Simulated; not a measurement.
A 6-atom cell of HgI₂ started from a crystallographic database, relaxed with r2SCAN+rVV10 in a plane-wave code. It is orthorhombic, Cmc2_1 (No. 36); a = 4.594 Å, b = 7.444 Å, c = 13.772 Å in the conventional setting, 39.24 Å³ an atom. Hg has 2 I at 2.66 Å; I has 1 Hg at 2.66 Å.

The axes x, y and z are those of this cell:
```yaml
crystal:
  lattice:
    - [2.29685, -3.72182, 0.00000]
    - [2.29685, 3.72182, 0.00000]
    - [0.00000, 0.00000, 13.77228]
  atoms:
    - { symbol: Hg, position: [0.34714, 0.65286, 0.99601] }
    - { symbol: Hg, position: [0.65286, 0.34714, 0.49601] }
    - { symbol: I, position: [0.08844, 0.91156, 0.86253] }
    - { symbol: I, position: [0.91156, 0.08844, 0.36253] }
    - { symbol: I, position: [0.60504, 0.39496, 0.12966] }
    - { symbol: I, position: [0.39496, 0.60504, 0.62966] }
```

Unstrained: The PBE gap is indirect, 1.817 eV (Γ–Z (0.67 of the way from Γ) to Y), below the direct gap of 2.029 eV at Y. The r2SCAN gap is indirect, 2.100 eV (Γ–Z (0.67 of the way from Γ) to Y), below the direct gap of 2.330 eV at Y. With HSE06 the valence top lies at Γ–Z (0.67 of the way from Γ) and the conduction bottom at Y, 2.716 eV higher; the smallest vertical gap, at Y, is 2.990 eV. Meshes: PBE 6×6×2, r2SCAN 6×6×2, HSE06 4×4×2. Strains are changes of length per length. After each strain the atoms were relaxed again with r2SCAN+rVV10 within the symmetry that the strain leaves, so tilts or polar shifts that break it weren't tested; points keep the names that they have in the unstrained zone. Calculated for a static, non-magnetic cell.

**Question.** Estimate what biaxial +0.71 % in x and y, z held does to the gap.

**Answer.** PBE: the gap goes from 1.817 to 1.897 eV (+0.080 eV). r2SCAN: the gap goes from 2.100 to 2.184 eV (+0.084 eV). HSE06: the gap goes from 2.716 to 2.808 eV (+0.092 eV).

**Question.** Apply uniaxial +3.68 % along z, other directions held. How far does the gap move, against the unstrained cell?

**Answer.** PBE: the gap goes from 1.817 to 1.858 eV (+0.041 eV); the edges go from Γ–Z (0.67) → Y to Γ–Z (0.82) → Y. r2SCAN: the gap goes from 2.100 to 2.142 eV (+0.042 eV); the edges go from Γ–Z (0.67) → Y to Γ–Z (0.82) → Y. HSE06: the gap goes from 2.716 to 2.774 eV (+0.058 eV); the edges go from Γ–Z (0.67) → Y to Γ–Z (0.82) → Y.

**Question.** Apply uniaxial +5.0 % along y, other directions held. How far does the gap move, against the unstrained cell?

**Answer.** PBE: the gap goes from 1.817 to 2.048 eV (+0.231 eV); the edges go from Γ–Z (0.67) → Y to (0.177, -0.229, 0) → Γ. r2SCAN: the gap goes from 2.100 to 2.412 eV (+0.312 eV); the edges go from Γ–Z (0.67) → Y to (0.177, -0.229, 0) → Y. HSE06: the gap goes from 2.716 to 3.011 eV (+0.295 eV); the edges go from Γ–Z (0.67) → Y to (0.177, -0.229, 0) → Γ.

Spin-orbit coupling is left out; in compounds of Pb, Bi, Tl or Hg it can lower a gap by up to about 1 eV, split its edges or invert the bands.

Where an edge lies off the special points, it is a point of the mesh or the k point where a search put PBE's edge or least direct gap, reused for the other functionals, whose own edges may lie a little apart.

Coordinates of k points refer to the reciprocal vectors of the primitive cell of the runs.

The meshes of the hybrids are coarse, so their gaps aren't converged to the digits shown.

Wall-clock times with 6 atoms in the input: PBE single point (4 runs), 8.6 to 8.9 s each; r2SCAN single point (4 runs), 18 to 21 s each; HSE06 single point (4 runs), 2.8 to 3.1 min each. They ran on 4 threads of Arm Neoverse V2. Launch command: `dft run input.yaml --threads 4 --pin off --max-ram 4608MiB --backend cpu --events-out ev --progress --plain --runs-dir out`. The times give a sense of scale, and aren't a controlled comparison. The hosts were shared, so the times are rough. The program was a development build.
